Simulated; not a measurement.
# HfPRu (P-62m): a series of runs, part 2 of 2

The steps go on from the part before.

### Step 4. Projected density of states, PBEsol+U

The input, input.yaml:

```yaml
crystal:
  lattice:
    - [6.3982067545, 0.0, 0.0]
    - [-3.1991033773, 5.5410095881, 0.0]
    - [0.0, 0.0, 3.76748512]
  atoms:
    - { symbol: Hf, position: [0.58351356, 0.0, 0.5] }
    - { symbol: Hf, position: [0.41648644, 0.41648644, 0.5] }
    - { symbol: Hf, position: [0.0, 0.58351356, 0.5] }
    - { symbol: Ru, position: [0.0, 0.2464013, 0.0] }
    - { symbol: Ru, position: [0.7535987, 0.7535987, 0.0] }
    - { symbol: Ru, position: [0.2464013, 0.0, 0.0] }
    - { symbol: P, position: [0.0, 0.0, 0.5] }
    - { symbol: P, position: [0.3333333333, 0.6666666667, 0.0] }
    - { symbol: P, position: [0.6666666667, 0.3333333333, 0.0] }
hamiltonian:
  xc: pbesol
  pseudopotentials: { kind: paw }
  hubbard:
    sites:
      - { species: Hf, l: d, u_eff: 2.0 }
      - { species: Ru, l: d, u_eff: 2.0 }
kpoints:
  mp_grid: { grid: [5, 5, 7] }
scf:
  occupations: { method: fermi_dirac, width: 0.05 }
  n_extra_bands: 22
output:
  forces: true
  stress: true
  eigenvalues: true
  dos: { projected: true, de: 0.05, nscf_kmesh: { grid: [8, 8, 11] } }
```

Potentials or basis: built-in PAW.

Command:

```bash
> dft run input.yaml --threads 4 --pin off --max-ram 11264MiB --backend cpu --events-out ev --progress --plain --runs-dir out
```

Output:

```text
Warning: RAYON_NUM_THREADS=4 ignored (pool sized by the plan → 4); use --threads N
Hf: projections on atomic orbitals take those of the free atom [Kr 4d10] 4f14 5s2 5p6 5d2 6s2, of charge +0.00 (hamiltonian.pseudopotentials.projection_atoms); the dataset's partial waves leave at most 4.9e-5 of an orbital's norm unspanned inside its sphere
Ru: projections on atomic orbitals take those of the free atom [Ar 3d10] 4s2 4p6 4d7 5s1, of charge +0.00 (hamiltonian.pseudopotentials.projection_atoms); the dataset's partial waves leave at most 8.1e-6 of an orbital's norm unspanned inside its sphere
P: projections on atomic orbitals take those of the free atom [Ne] 3s2 3p3, of charge +0.00 (hamiltonian.pseudopotentials.projection_atoms); the dataset's partial waves leave at most 1.0e-7 of an orbital's norm unspanned inside its sphere
scf.n_extra_bands = 22 over 71 filled bands (N_el = 141.0): the run solves 93 bands
Engine: dft, aarch64-unknown-linux-gnu
Pseudopotentials: kind: paw
Pseudopotential: Hf, paw, valence charge 26, recommended cutoff 420 eV (normal), Hf.paw
Pseudopotential: Ru, paw, valence charge 16, recommended cutoff 420 eV (normal), Ru.paw
Pseudopotential: P, paw, valence charge 5, recommended cutoff 420 eV (normal), P.paw
Functional definition: PBEsol
  exchange = pbesol_x
  correlation = pbesol_c
Crystal: 9 atoms, lattice volume = 133.567 Å³
Basis set: ecut = 420 eV, 2641 PW (Γ), exchange–correlation on 90×90×54 points (8 copies of the dense FFT grid, shifted against one another)
Bands: 93, of which v1, the nominal top of the filled ones, is band 71 counted from 1 (70 counted from 0)
Symmetry: 12 space group operations
Space group: P-62m (ITA 189), of the structure as read, at distance tolerance 5.1e-5 Å
k-points: 20 of 175 (time reversal used)
Non-local potential: Hf, projectors of the file, l = 0: 3, l = 1: 2, l = 2: 2, l = 3: 3
Non-local potential: Ru, projectors of the file, l = 0: 3, l = 1: 2, l = 2: 2, l = 3: 1
Non-local potential: P, projectors of the file, l = 0: 2, l = 1: 2, l = 2: 2
PAW form: soft (Blöchl's): semilocal exchange-correlation on the pseudo side does not see the compensation charge
PAW frozen core: Hf, regenerated for the run's functional, and the local potential with it (the file was generated under x = pbe(κ = 0.804, μ = 0.2195149727645171), c = pbe(β = 0.06672455060314922))
PAW frozen core: Ru, regenerated for the run's functional, and the local potential with it (the file was generated under x = pbe(κ = 0.804, μ = 0.2195149727645171), c = pbe(β = 0.06672455060314922))
PAW frozen core: P, regenerated for the run's functional, and the local potential with it (the file was generated under x = pbe(κ = 0.804, μ = 0.2195149727645171), c = pbe(β = 0.06672455060314922))
PAW one-centre angular grid: Hf, 590 points (default); XC on 64 Gauss nodes
[... 25 lines left out ...]
Fermi energy:    21.226676 eV
--- Per-component energies (eV) ---
  E_band       = 103.256064
  E_kinetic    = 3052.288514
  E_local      = -20052.931774  (includes V_loc(G=0)·N_el)
  E_nonlocal   = -2577.019097
  E_hartree    = 8916.100271
  E_xc         = -1656.596430
  E_vxc        = -1712.261826  (∫ρ·V_xc dr)
  E_hubbard    = 11.788490  (on-site DFT+U / exact-exchange correction)
  E_vhub       = -8.430413  (the Hubbard potential's part of the band-sum identity)
  E_paw        = -32283.575683  (= ΣΔE_a)
  E_vpaw       = 3569.417405  (= ΣTr[D̂ρ^β])
  E_aug_tail   = -0.000559  (compensation charges beyond the density's cutoff)
  E_ewald      = -21876.665250
  E_core_change = 4.651451  (= ΣΔE_core)
  E_smearing   = -0.050699  (= −TS)
  E_closure    = -0.000000  (closes the sum)
  Σ components = -66462.010765   (vs F -66462.010765, Δ=0.00e0)
--- Forces (eV/Å), atoms counted from 1 ---
  atom   1  Hf    -0.03723262    -0.00000000     0.00000000
  atom   2  Hf     0.01861631     0.03224440     0.00000000
  atom   3  Hf     0.01861631    -0.03224440     0.00000000
  atom   4  Ru    -0.03997699     0.06924218     0.00000000
  atom   5  Ru    -0.03997699    -0.06924218     0.00000000
  atom   6  Ru     0.07995398     0.00000000     0.00000000
  atom   7  P      0.00000000     0.00000000     0.00000000
  atom   8  P      0.00000000     0.00000000     0.00000000
  atom   9  P     -0.00000000    -0.00000000     0.00000000
  max |Σ_I F_I| component: 8.33e-17 eV/Å
--- Stress (GPa, compression-positive) ---
       -1.647018       0.000000       0.000000
        0.000000      -1.647018       0.000000
        0.000000       0.000000      -0.491453
  P = ⅓ Tr σ = -1.2618 GPa (-12.618 kbar)
--- Band table (eV; the first three rows and the last of 20) ---
  k-point 0: bands = ["-50.9310", "-50.8917", "-50.8917", "-41.2911", "-41.2738", "-41.2738", "-21.3959", "-21.1632", "-21.1632", "-20.9945", "-20.9945", "-20.9464", "-20.8620", "-20.8117", "-20.8117", "-10.2131", "-10.0522", "-10.0522", "-10.0120", "-9.9732", "-9.9732", "-9.8988", "-9.8451", "-9.8451", "7.8093", "8.6441", "8.7196", "8.7196", "8.7219", "8.7406", "8.7406", "8.7423", "8.7423", "8.7571", "8.7571", "8.7584", "8.7585", "8.7586", "8.7586", "8.7591", "8.7599", "8.7599", "8.7643", "8.7643", "8.7654", "8.7724", "9.3986", "10.0266", "14.5114", "14.5114", "14.9575", "15.3163", "15.3163", "16.0717", "16.2757", "16.7950", "16.7950", "17.3988", "17.3988", "17.9879", "18.0319", "18.0319", "18.6632", "18.7265", "18.7265", "19.0160", "19.0160", "20.6515", "21.0437", "21.2196", "21.2196", "21.6889", "22.0496", "22.2880", "22.2880", "22.8363", "22.8363", "23.8234", "24.3065", "24.3065", "24.6074", "24.7881", "24.8963", "24.8963", "24.9622", "26.5779", "26.7759", "26.7759", "27.8124", "28.3518", "28.3518", "29.6940", "30.1114"]
  k-point 1: bands = ["-50.9314", "-50.8910", "-50.8910", "-41.2907", "-41.2742", "-41.2742", "-21.3952", "-21.1638", "-21.1638", "-20.9938", "-20.9938", "-20.9453", "-20.8645", "-20.8154", "-20.8154", "-10.2107", "-10.0493", "-10.0493", "-10.0327", "-9.9876", "-9.9876", "-9.8992", "-9.8442", "-9.8442", "8.0099", "8.6525", "8.7177", "8.7223", "8.7223", "8.7392", "8.7392", "8.7435", "8.7435", "8.7483", "8.7555", "8.7555", "8.7568", "8.7578", "8.7578", "8.7606", "8.7606", "8.7651", "8.7652", "8.7652", "8.7652", "8.7843", "9.4570", "9.9605", "14.7165", "14.7165", "14.9004", "15.4449", "15.4449", "15.9710", "16.1172", "16.6445", "16.6445", "17.3994", "17.3994", "17.6960", "17.6960", "17.7437", "18.4728", "18.6942", "18.6942", "19.5419", "19.5419", "20.6873", "21.0600", "21.3084", "21.3084", "21.7824", "22.0868", "22.0868", "22.4463", "22.9475", "22.9475", "23.2216", "23.8434", "23.8434", "24.3392", "24.9777", "25.2266", "25.2266", "26.2051", "26.5873", "27.1105", "27.1105", "28.1591", "28.1591", "28.9535", "29.3002", "29.3002"]
  k-point 2: bands = ["-50.9320", "-50.8897", "-50.8897", "-41.2885", "-41.2750", "-41.2750", "-21.3936", "-21.1652", "-21.1652", "-20.9924", "-20.9924", "-20.9431", "-20.8702", "-20.8237", "-20.8237", "-10.2056", "-10.0796", "-10.0428", "-10.0428", "-10.0199", "-10.0199", "-9.9001", "-9.8421", "-9.8421", "8.4677", "8.6754", "8.7096", "8.7285", "8.7285", "8.7361", "8.7361", "8.7399", "8.7461", "8.7461", "8.7493", "8.7518", "8.7518", "8.7574", "8.7574", "8.7617", "8.7617", "8.7647", "8.7671", "8.7671", "8.7676", "8.8837", "9.5809", "9.8034", "14.6569", "15.1142", "15.1968", "15.1968", "15.6291", "15.6291", "16.2378", "16.2722", "16.2722", "17.5254", "17.5254", "17.5658", "17.6875", "17.6875", "18.5257", "18.7463", "18.7463", "19.8185", "19.8185", "20.1830", "20.9285", "21.0725", "21.0725", "21.8460", "22.2866", "22.2866", "22.4914", "22.9256", "22.9256", "23.3318", "23.3730", "23.3730", "25.3507", "25.6745", "26.0011", "26.0011", "26.3115", "26.3115", "26.5114", "27.6610", "28.0105", "28.0105", "29.5231", "29.9565", "29.9565"]
  k-point 19: bands = ["-50.9268", "-50.8905", "-50.8896", "-41.2845", "-41.2817", "-41.2743", "-21.3919", "-21.1635", "-21.1609", "-20.9977", "-20.9949", "-20.9404", "-20.8805", "-20.8286", "-20.8274", "-10.1169", "-10.0836", "-10.0715", "-10.0595", "-10.0529", "-9.9789", "-9.9210", "-9.9162", "-9.8681", "8.6726", "8.6794", "8.6897", "8.7261", "8.7278", "8.7345", "8.7359", "8.7377", "8.7402", "8.7426", "8.7433", "8.7485", "8.7552", "8.7576", "8.7581", "8.7596", "8.7620", "8.7649", "8.7654", "8.7798", "8.7803", "9.4034", "9.6670", "9.6841", "13.9819", "14.2583", "14.5511", "15.6746", "15.8426", "16.0577", "16.2181", "16.4775", "16.4940", "17.7534", "18.1130", "18.1813", "18.2357", "18.2786", "18.5816", "18.6838", "18.9205", "19.0152", "19.3081", "19.5119", "19.5730", "20.2402", "20.2641", "21.8762", "22.5171", "23.3351", "23.4996", "23.5686", "23.7814", "23.9039", "24.5680", "24.5783", "24.8670", "25.4641", "25.5446", "25.7661", "26.1836", "26.5382", "26.9960", "27.3180", "27.6704", "27.9140", "28.0770", "28.4700", "29.1273"]
Occupation matrices written to <dir>
```

Run time: 36 s. Hardware: 4 threads of Arm Neoverse V2, shared host; peak memory 1.2 GiB.

Results:

| Property | Result |
| --- | --- |
| Free energy | -66462.0108 eV |
| Pressure | -1.3 GPa |
| Largest force | 0.080 eV/Å |
| Band gap on the k mesh | none (metal or under the smearing width) |
| Density of states at the Fermi level | 6.12 states/eV per cell |

Forces in eV/Å, atoms in the order of the input:
```
Hf  -0.037  0.000  0.000
Hf   0.019  0.032  0.000
Hf   0.019 -0.032  0.000
Ru  -0.040  0.069  0.000
Ru  -0.040 -0.069  0.000
Ru   0.080  0.000  0.000
P    0.000  0.000  0.000
P    0.000  0.000  0.000
P    0.000  0.000  0.000
```

States per cell in windows of 1 eV (zero at the Fermi level; states under -8 eV left out):
```csv
from (eV),total,Ru 4d,Hf 5d,P 3p,Hf 6s,Ru 5s,P 3s
-8.0,1.96,0.42,0.26,0.83,0.22,0.15,0.02
-7.0,4.98,1.46,0.56,2.08,0.44,0.22,0.07
-6.0,7.10,2.44,1.02,3.14,0.11,0.21,0.03
-5.0,4.65,1.82,0.63,1.96,0.06,0.06,0.02
-4.0,7.85,4.79,1.72,0.72,0.18,0.15,0.07
-3.0,8.36,5.42,1.65,0.71,0.09,0.10,0.09
-2.0,6.46,4.10,1.31,0.61,0.04,0.08,0.07
-1.0,4.17,1.80,1.57,0.46,0.04,0.04,0.06
0.0,3.81,1.72,1.47,0.30,0.03,0.04,0.06
1.0,6.28,1.70,3.49,0.43,0.14,0.07,0.18
2.0,6.17,1.17,3.34,0.61,0.27,0.12,0.29
3.0,5.59,0.61,3.10,0.62,0.35,0.18,0.41
4.0,7.61,0.69,3.85,1.15,0.53,0.27,0.58
5.0,4.72,0.37,1.71,1.02,0.53,0.28,0.16
6.0,4.70,0.22,1.19,0.88,0.69,0.47,0.13
7.0,4.26,0.13,0.59,0.60,0.50,0.52,0.04
```

Eigenvalues of the final occupation matrices:
```csv
site,spin,trace,eigenvalues
site 1,1,1.57,0.23 0.28 0.30 0.36 0.39
site 2,1,1.57,0.23 0.28 0.30 0.36 0.39
site 3,1,1.57,0.23 0.28 0.30 0.36 0.39
site 4,1,3.77,0.62 0.76 0.78 0.80 0.81
site 5,1,3.77,0.62 0.76 0.78 0.80 0.81
site 6,1,3.77,0.62 0.76 0.78 0.80 0.81
```

Caveat: U without spin polarisation on a metal has little footing; the PAW data sets come from PBE, with cores solved anew for the run's functional, which leaves a small shift of forces and pressure; the U is typed as a test and isn't derived for this compound; the density of states is complete only up to the lowest level of the last band computed. The run has no spin-orbit coupling, so splittings on Hf are missing.

### Step 5. Projected density of states, PBEsol+U

input.yaml, as its differences from that of step 4:

```diff
@@ -20,4 +20,4 @@
     sites:
-      - { species: Hf, l: d, u_eff: 2.0 }
-      - { species: Ru, l: d, u_eff: 2.0 }
+      - { species: Hf, l: d, u_eff: 3.0 }
+      - { species: Ru, l: d, u_eff: 3.0 }
 kpoints:
```

Potentials or basis: built-in PAW.

Command:

```bash
> dft run input.yaml --threads 4 --pin off --max-ram 11264MiB --backend cpu --events-out ev --progress --plain --runs-dir out
```

Output:

```text
Warning: RAYON_NUM_THREADS=4 ignored (pool sized by the plan → 4); use --threads N
Hf: projections on atomic orbitals take those of the free atom [Kr 4d10] 4f14 5s2 5p6 5d2 6s2, of charge +0.00 (hamiltonian.pseudopotentials.projection_atoms); the dataset's partial waves leave at most 4.9e-5 of an orbital's norm unspanned inside its sphere
[... 90 lines left out ...]
  k-point 19: bands = ["-50.6439", "-50.6082", "-50.6070", "-41.4737", "-41.4713", "-41.4633", "-21.1349", "-20.9050", "-20.9023", "-20.7394", "-20.7362", "-20.6819", "-20.5963", "-20.5433", "-20.5419", "-10.2929", "-10.2552", "-10.2437", "-10.2360", "-10.2268", "-10.1569", "-10.0990", "-10.0955", "-10.0468", "8.4992", "8.5060", "8.5169", "8.5392", "8.5406", "8.5472", "8.5497", "8.5514", "8.5538", "8.5553", "8.5560", "8.5626", "8.5693", "8.5710", "8.5715", "8.5736", "8.5759", "8.5790", "8.5790", "8.5932", "8.5938", "9.4170", "9.7064", "9.7086", "14.0210", "14.2121", "14.5010", "15.6292", "15.8750", "16.0540", "16.2153", "16.4793", "16.5439", "17.7068", "18.0681", "18.1593", "18.2028", "18.2764", "18.5937", "18.6741", "18.8880", "19.0026", "19.2424", "19.4590", "19.5243", "20.2009", "20.2315", "21.9813", "22.5802", "23.4059", "23.5776", "23.6273", "23.8399", "23.9758", "24.6162", "24.6255", "24.9142", "25.4813", "25.6049", "25.8013", "26.2326", "26.5718", "27.0275", "27.3399", "27.6987", "27.9635", "28.0806", "28.4849", "29.1300"]
Occupation matrices written to <dir>
```

dos.tsv:

```text
# E-E_F[eV]	g_bin_mean(E)[states/eV]	N(E)
# format = dft-dos/2
# fermi_ev = 21.285280
# fermi_mp_grid = 8 8 11
# fermi_mp_shift = 0 0 0
# nscf_kmesh_grid = 8 8 11
# nscf_kmesh_shift = 0 0 0
# tetrahedron_fermi_ev = 21.264803
# g_bin_mean(E): the states in a bin one row spacing wide, centred on E, divided by that spacing. States that the method places at a single energy (under output.dos.method: tetrahedron, those of a tetrahedron whose four corners have one energy) are counted whole in the row whose bin holds that energy (on the edge of two bins, in the lower row). The sum of g_bin_mean over a run of rows, times the row spacing, is the number of states from half a spacing under the first of them to half a spacing over the last (a plain sum, not the trapezoid rule).
-72.438168	0.000000e0	0.000000e0
-72.388168	0.000000e0	0.000000e0
-72.338168	0.000000e0	0.000000e0
-72.288168	0.000000e0	0.000000e0
-72.238168	0.000000e0	0.000000e0
-72.188168	0.000000e0	0.000000e0
[... 1629 lines left out ...]
9.311832	0.000000e0	1.860000e2
9.361832	0.000000e0	1.860000e2
```

Run time: 37 s. Hardware: 4 threads of Arm Neoverse V2, shared host; peak memory 1.2 GiB.

What came out:

| Quantity | Value |
| --- | --- |
| Free energy | -66456.1646 eV |
| Pressure | -0.1 GPa |
| Largest force | 0.207 eV/Å |
| Band gap on the k mesh | none (metal or under the smearing width) |
| Density of states at the Fermi level | 6.85 states/eV per cell |

Forces on the atoms (eV/Å):
```
Hf  -0.070  0.000  0.000
Hf   0.035  0.061  0.000
Hf   0.035 -0.061  0.000
Ru  -0.104  0.180  0.000
Ru  -0.104 -0.180  0.000
Ru   0.207  0.000  0.000
P    0.000  0.000  0.000
P    0.000  0.000  0.000
P    0.000  0.000  0.000
```

Stress tensor (GPa, compression positive):
```
-0.71  0.00  0.00
 0.00 -0.71  0.00
 0.00  0.00  0.99
```

States per cell in windows of 1 eV (zero at the Fermi level; states under -8 eV left out):
```csv
from (eV),total,Ru 4d,Hf 5d,P 3p,Hf 6s,Ru 5s,P 3s
-8.0,2.06,0.47,0.26,0.86,0.24,0.14,0.02
-7.0,5.05,1.55,0.54,2.09,0.44,0.22,0.07
-6.0,7.18,2.52,1.01,3.14,0.10,0.22,0.03
-5.0,4.60,1.92,0.59,1.85,0.06,0.06,0.02
-4.0,8.09,4.97,1.73,0.75,0.19,0.15,0.07
-3.0,8.66,5.69,1.60,0.78,0.08,0.10,0.10
-2.0,5.86,3.63,1.22,0.61,0.04,0.08,0.06
-1.0,3.91,1.60,1.52,0.46,0.04,0.04,0.06
0.0,3.77,1.70,1.44,0.32,0.03,0.04,0.06
1.0,6.29,1.67,3.52,0.43,0.14,0.07,0.18
2.0,6.27,1.15,3.45,0.60,0.28,0.12,0.28
3.0,5.61,0.60,3.14,0.61,0.35,0.17,0.41
4.0,7.61,0.67,3.88,1.12,0.55,0.27,0.58
5.0,4.76,0.36,1.75,1.01,0.52,0.28,0.16
6.0,4.75,0.22,1.22,0.89,0.68,0.46,0.13
7.0,4.26,0.14,0.59,0.59,0.49,0.52,0.04
```

Eigenvalues of the final occupation matrices:
```
  site  spin  trace               eigenvalues
site 1     1   1.53  0.21 0.28 0.30 0.36 0.39
site 2     1   1.53  0.21 0.28 0.30 0.36 0.39
site 3     1   1.53  0.21 0.28 0.30 0.36 0.39
site 4     1   3.79  0.61 0.76 0.79 0.81 0.82
site 5     1   3.79  0.61 0.76 0.79 0.81 0.82
site 6     1   3.79  0.61 0.76 0.79 0.81 0.82
```

Caveat: U without spin polarisation on a metal has little footing; the PAW data sets come from PBE, with cores solved anew for the run's functional, which leaves a small shift of forces and pressure; the U is typed as a test and isn't derived for this compound; the density of states is complete only up to the lowest level of the last band computed. The run has no spin-orbit coupling, so splittings on Hf are missing.

### Step 6. Overview

```tsv
level	U	hubbard projectors	double counting	gap on the mesh (eV)	pressure (GPa)	largest force (eV/Å)
PBEsol	-	-	-	none	-3.1	0.12
PBEsol+U	Hf d U = 1 eV, Ru d U = 1 eV	ortho-atomic (the default)	fll (the default)	none	-2.2	0.03
PBEsol+U	Hf d U = 2 eV, Ru d U = 2 eV	ortho-atomic (the default)	fll (the default)	none	-1.3	0.08
PBEsol+U	Hf d U = 3 eV, Ru d U = 3 eV	ortho-atomic (the default)	fll (the default)	none	-0.1	0.21
```

Alike in all rows: task projected density of states; potentials or basis built-in PAW; no spin polarisation; cell as given; k mesh 5 × 5 × 7; cutoff (eV) 420; smearing fermi-dirac 0.05 eV.

Every run on the cell as given and a fine mesh finds a metal. The pressure there spans -3.1 GPa (PBEsol) to -0.1 GPa (PBEsol+U); a positive pressure means that this level wants a larger cell, a negative one a smaller.

Caveats: the PAW data sets come from PBE, with cores solved anew for the run's functional, which leaves a small shift of forces and pressure; the density of states is complete only up to the lowest level of the last band computed; U without spin polarisation on a metal has little footing (some runs); the U is typed as a test and isn't derived for this compound (some runs).

Total energies depend on the potentials used, so only differences within one code and one set of settings carry meaning.
